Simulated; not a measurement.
# Does TlInSe2 in I4/mcm form from InSe and TlSe?

Plane-wave DFT with scalar-relativistic PAW potentials, cutoff 420 eV, Γ-centred meshes chosen by cell and gap, Gaussian smearing with energies taken to zero width. Every cell was relaxed (cell and atoms) in a run of its own, within the symmetry of its start. Functional: PBE.

The ternary relaxed to I4/mcm, 8 atoms in the computed cell, a = 8.275 Å, c = 6.962 Å; sites (symmetry × multiplicity) Tl 422 × 4, In -42m × 4, Se m.2m × 8.

Total energies hold large constants for each element; a whole number of eV per atom of each element is taken off below, which cancels in a balanced reaction.

| compound | lowest structure computed | structures tried | V (Å³/atom) | gap on mesh (eV) | E (eV per formula unit, common shift removed) |
| --- | --- | --- | --- | --- | --- |
| TlInSe2 | I4/mcm | 2 | 29.79 | 0.74 | -2.2664 |
| InSe | P6_3/mmc | 7 | 33.32 | 0.70 | -0.9757 |
| TlSe | I4/mcm | 5 | 30.46 | 0.21 | -0.7773 |

**Question.** Balance the reaction and work out its energy at 0 K.

**Answer.** The balance is InSe + TlSe → TlInSe2. ΔE = -0.513 eV per formula unit, -128 meV/atom, and the volume changes by -6.6 %. The ternary lies below these binaries, so it can form from them; whether it is stable also hangs on other ternaries and on other oxidation states, which this balance leaves out. Against the elements it is bound by 0.53 eV/atom, 4 times the size of this reaction energy: most of the binding is already in the binaries, and stability is decided by the small rest. A lower form of a binary that wasn't tried would raise the value, and a lower form of the ternary would lower it.

Spin-orbit coupling is left out, which matters for the bands of heavy elements. Each cell of InSe holds layers, and where no dispersion correction was added their binding is poorly described. For Tl, Pb and Bi spin-orbit coupling shifts energies too.

Cost: 6 timed runs behind this took 9.3 s to 2.2 min of wall time each (median 47 s), on 1 to 2 threads of various AMD EPYC, Arm Neoverse and Intel Xeon processors (where recorded). Launch command of the longest: `dft run input.yaml --threads 2 --pin off --max-ram 6144MiB --backend cpu --events-out ev --progress --plain --runs-dir out`. Some hosts were shared with other jobs. The program was a development build.
